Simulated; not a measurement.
## Elastic constants of WSe₂ (P6_3/mmc), step by step

```
CELL_PARAMETERS angstrom
3.31525 0.00000 0.00000
-1.65763 2.87109 0.00000
0.00000 0.00000 13.71261
ATOMIC_POSITIONS crystal
W 0.33333 0.66667 0.25000
W 0.66667 0.33333 0.75000
Se 0.33333 0.66667 0.62883
Se 0.66667 0.33333 0.12883
Se 0.33333 0.66667 0.87117
Se 0.66667 0.33333 0.37117
```

Computed, not measured; unless marked otherwise by r²SCAN, all-electron LAPW, scalar-relativistic. k mesh 6×6×2, strains of ±0.008, fixed occupations, basis error target 0.5 meV/atom. The cell was relaxed by PAW under this functional, which moved its volume by +7 % from the database entry's.

The cell is hexagonal and carries a residual pressure of 0.01 GPa at this level. Each strain component that symmetry leaves independent is applied at ±0.008, the ions relax wherever a strain frees them, and the stress (tension positive, GPa) is read. Shears are engineering strains, γ = 2ε.

| strain | size | σxx | σyy | σzz | σyz | σxz | σxy |
| --- | --- | --- | --- | --- | --- | --- | --- |
| xx | -0.008 | -1.5751 | -0.3259 | -0.0365 | 0.0000 | 0.0000 | 0.0000 |
| xx | +0.008 | 1.4554 | 0.3061 | 0.0386 | 0.0000 | 0.0000 | 0.0000 |
| zz | -0.008 | -0.0530 | -0.0530 | -0.1770 | 0.0000 | 0.0000 | 0.0000 |
| zz | +0.008 | 0.0226 | 0.0226 | 0.1486 | 0.0000 | 0.0000 | 0.0000 |
| yz | -0.008 | -0.0127 | -0.0109 | -0.0022 | -0.0625 | 0.0000 | 0.0000 |
| yz | +0.008 | -0.0127 | -0.0109 | -0.0022 | 0.0625 | 0.0000 | 0.0000 |

A central difference gives one constant, for example C11 ≈ (1.4554 − (-1.5751))/(0.016) = 189.4 GPa; the program then imposes the crystal's symmetry on the whole matrix.

Question: What are the independent elastic constants?

Answer: C11 = 189.4, C12 = 39.5, C13 = 4.7, C33 = 20.3, C44 = 7.8 GPa.

Question: Is the crystal stable against homogeneous strain?

Answer: The least eigenvalue of the 6×6 matrix is 7.8 GPa, so yes.

Question: What moduli does a random aggregate of grains have?

Answer: Voigt and Reuss bounds: B from 18.4 to 55.2 and G from 14.1 to 41.5 GPa; their means are B = 36.8 and G = 27.8 GPa. Then E = 9BG/(3B + G) = 66.6 GPa, ν = (3B − 2G)/(6B + 2G) = 0.198 and B/G = 1.32, on the brittle side of Pugh's 1.75 (a rule of thumb, made for metals; it doesn't predict ductility here).

Question: With the density of 8.697 g/cm³, how fast does sound travel, and what Debye temperature follows?

Answer: 

```
direction  slow (m/s)  middle (m/s)  fast (m/s)
        x         948          2936        4667
        y         948          2936        4667
        z         948           948        1530
```

The mean of v⁻³ over directions and branches gives v_m = 1485 m/s and θ_D = (ħ/k_B) v_m (6π²n)^(1/3) = 158 K, n being atoms per volume. Young's modulus spans 19 to 180 GPa over directions, and the universal anisotropy index is 11.70.

Question: How far do the constants move if PAW replaces LAPW in the same cell?

Answer: 

```
constant  LAPW (GPa)  PAW (GPa)  difference
     C11       189.4      189.4         0.0
     C12        39.5       39.6         0.1
     C13         4.7        4.7         0.0
     C33        20.3       20.2        -0.1
     C44         7.8        7.8         0.0
```

Caveats: no spin-orbit coupling on heavy atoms; no dispersion correction, so the spacing and stiffness between layers or molecules are poor; the frozen-core PAW files of the compared runs were fitted under PBE, their cores solved anew for this functional.

Timing: of two timed runs behind this (r2SCAN elastic-constant; inputs of 6 atoms), the shorter took 2.6 min of wall time and the longer 19 min, on 2 threads of Intel Xeon 6975P-C (Granite Rapids). Launch command: `dft run input.yaml --threads 2 --pin off --max-ram 6144MiB --backend cpu --events-out ev --progress --plain --runs-dir out`. The hosts were shared with other jobs. The program was a development build.
